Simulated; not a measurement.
# GaP: from supercell energies to defect levels (P vacancy)

Theory: DFT PBE, scalar-relativistic, plane waves, PAW. Run with 420 eV cutoff, 2×2×2 k-mesh, shifted by half a step, Gaussian smearing of 0.01 eV, collinear spin in charge 0, +2 alone.

Host crystal, relaxed:

```
Ga P
1.0
     3.88110    0.00000    0.00000
    -1.94055    3.36113    0.00000
     0.00000    0.00000    6.39383
Ga P
2 2
Direct
  0.66667 0.33333 0.49995
  0.33333 0.66667 0.99995
  0.66667 0.33333 0.87405
  0.33333 0.66667 0.37405
```

The P vacancy was set at (0.667, 0.333, 0.874) of the host cell, in a supercell of 36 sites (751 Å³), relaxed at fixed cell in each charge q, from a start with the atoms near it displaced at random. In charge +3 some atom moved by up to 0.5 Å, so the relaxed defect can differ in kind from the start: near the site, 3 Ga at 2.38 Å, 1 Ga at 2.39 Å became 1 Ga at 2.88 Å, 2 Ga at 2.89 Å, 1 Ga at 2.93 Å (charge +3). The host's Kohn–Sham gap is 1.29 eV and its static dielectric constant 12.4 (mean). For each charge: the supercell's free energy over the neutral one with q electrons exchanged at the valence band top, F(q) − F(0) + qE_v; the image-charge term; and the term that aligns the potential far from the defect with the host's.

| q | F(q) − F(0) + qE_v (eV) | image charge (eV) | alignment (eV) |
| --- | --- | --- | --- |
| +3 | -0.309 | 1.635 | -1.213 |
| +2 | -0.085 | 0.727 | -0.753 |
| +1 | -0.260 | 0.182 | -0.338 |
| 0 | 0.000 | 0.000 | 0.000 |

Q: Add the terms and find the levels between neighbouring charges, ε(q/q′) = [A(q′) − A(q)]/(q − q′), with and without the two corrections.

A: A(q): 0.113 eV for +3, -0.111 eV for +2, -0.417 eV for +1, 0.000 eV for 0.
| level | corrected (eV over E_v) | uncorrected (eV) |
| --- | --- | --- |
| (+3/+2) | -0.22 | 0.22 |
| (+2/+1) | -0.31 | -0.18 |
| (+1/0) | 0.42 | 0.26 |

As a check, a point charge in a simple cubic cell of this volume has q²αe²/(2εL) = 0.181 q² eV (e² = 14.40 eV Å, α = 2.837, L = 9.09 Å); the shape of the real cell and the anisotropy of ε can change it somewhat. The term grows as q², so it pushes donor levels down and acceptor levels up. The program doubts the alignment for q = +3, so levels beside it are uncertain by about that term.

Q: Which of these charges is lowest with the Fermi level at the valence band top, at mid-gap and at the conduction band bottom?

A: The line A(q) + qE_F that lies lowest gives the charge: +1 at E_F = 0.00 eV, 0 at E_F = 0.64 eV, 0 at E_F = 1.29 eV. The level (+3/+2) lies above (+2/+1), so charge +2 is never the lowest: a negative-U pattern, with a direct (+3/+1) level at -0.26 eV, outside this gap. (+3/+2) and (+2/+1) fall outside this Kohn–Sham gap, so the change of charge isn't reached within it; the real gap is usually wider and may hold a localised level, while a level that comes from a carrier in the host's bands only marks the band edge and moves with it. In charge +2, 0 the cell has partly filled levels, from a carrier spread over the host's bands, a defect level that the small cell broadens into a band, or a degenerate defect level, so the levels beside it are doubtful. In charge +2 the extra carrier may sit in the host's bands, sampled away from their edge; a term of -0.01 eV would put the level beside it at that edge (it also undoes corrections that don't apply to a spread carrier) and isn't included above. Charges beyond those computed could lie lower near the band edges.

Q: The neutral defect forms at 3.21 eV with atoms taken from and returned to the elements. What are the formation energies at those three Fermi levels, and what share of sites would hold the defect at 1200 K with E_F at mid-gap, if the host still stood at that temperature?

A: E_f = E_f(0) + A(q) + qE_F = 2.79, 3.21, 3.21 eV. In the dilute limit the share is exp(−E_f/k_BT) = exp(−3.206/0.1034) = 3.4×10⁻¹⁴, leaving out degeneracy and vibrational entropy. This is the P-rich limit; a poorer supply of P lowers E_f, in a binary host by up to its heat of formation per P atom. The small cell and the narrow Kohn–Sham gap leave errors of tenths of an eV or more, which change the share by orders of magnitude.

This wurtzite form isn't the usual stable structure of the compound.

Timing: 7 of the runs behind this (inputs of 4 to 36 atoms) took 5.6 s to 7.7 min of wall time each (median 2.2 min), on 1 to 4 threads of AMD EPYC 7B13 (Zen 3) or Arm Neoverse V1 (where recorded). Among them: PBE single point (36 atoms), 12 s on 4 threads; PBE relaxation (4 runs, 35 atoms), 2.2 to 7.7 min each on 4 threads. Launch command of the longest: `dft run input.yaml --threads 4 --pin off --max-ram 10240MiB --backend cpu --events-out ev --progress --plain --runs-dir out`. This isn't a like-for-like benchmark. Some machines were shared with other jobs. The program was a development build.
